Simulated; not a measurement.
These are results of DFT PBEsol, scalar-relativistic, plane waves, PAW, not measurements. Cutoff 420 eV, Γ-centred k meshes of 256 to 2744 points, fixed occupations in insulators, in metals Fermi–Dirac smearing of 0.15 eV (Gaussian, 0.2 eV, where magnetic), no spin polarisation. Values of metals depend on mesh and smearing. Spin–orbit coupling is left out. Each crystal stands at its own equilibrium volume, in the symmetry named.

Q: Order these crystals by the Debye temperature from the elastic constants, lowest first.
A. Ga2Pt (Fm-3m, 3 atoms in the cell, 17.3 Å³/atom, Pt next to 8 Ga)
B. SrSnP (P4/nmm, 6 atoms in the cell, 27.7 Å³/atom, Sn next to 1 P)
C. Si3N4 (P6_3/m, 14 atoms in the cell, 10.5 Å³/atom, Si next to 4 N)
D. C (P6_3/mmc, 4 atoms in the cell, 5.6 Å³/atom, C next to 4 C)
E. ZrS (Fm-3m, 2 atoms in the cell, 17.3 Å³/atom, Zr next to 6 S)

A: A (190 K), B (258 K), E (400 K), C (925 K), D (2240 K).

Timing: 5 timed runs behind this (PBEsol elastic-constant; inputs of 2 to 14 atoms) took 38 s to 8.2 min of wall time each (median 2.4 min), on 1 to 4 threads of Arm Neoverse V2 or Intel Xeon 6975P-C (Granite Rapids). The hosts were shared, and the program was a development build.
